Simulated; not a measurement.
## TiPbO₃ (P4mm), one atom moved along a line

These are results of DFT PBE, scalar-relativistic, plane waves, PAW, not measurements. Settings: plane waves to 420 eV, k-mesh 8×8×6 (Γ-centred), Gaussian smearing 0.05 eV. Spin–orbit coupling is left out, which matters for the heavy elements here. No spin polarisation. Energies are free energies at this smearing, counted from the undisturbed cell; pressure is positive in compression.

Zero of the scan (relaxed at this level):

```
Ti Pb O
1.0
     3.83936    0.00000    0.00000
     0.00000    3.83936    0.00000
     0.00000    0.00000    4.77895
Ti Pb O
1 1 3
Direct
  0.50000 0.50000 0.51640
  0.00000 0.00000 0.95751
  0.50000 0.50000 0.15229
  0.50000 0.00000 0.62750
  0.00000 0.50000 0.62750
```

Atom 2 (Pb) is moved by x along the Cartesian unit vector (-0.773, 0.000, -0.635); the cell and all other atoms stay fixed.

| x (Å) | ΔE (meV/cell) | force along x on the moved atoms (eV/Å) | pressure (GPa) | gap on the mesh (eV) |
| --- | --- | --- | --- | --- |
| -0.6000 | 492.8 | 1.48 | -0.8 | 1.63 |
| -0.3000 | ? | 0.86 | -1.8 | ? |
| 0.0000 | 0.0 | 0.00 | 0.0 | 1.97 |
| 0.1500 | 60.5 | -0.89 | 2.2 | 1.77 |
| 0.4500 | 841.3 | -5.09 | 11.0 | 1.26 |
| 0.6000 | 1929.1 | -9.88 | 18.9 | 0.94 |

Give the withheld values.

ΔE (meV/cell) at x (Å) = -0.3000: 147.4; gap on the mesh (eV) at x (Å) = -0.3000: 2.03.

Cost: 6 runs of about 2.1 core-minutes in all, on AMD EPYC 7R43 (Zen 3) (shared hosts).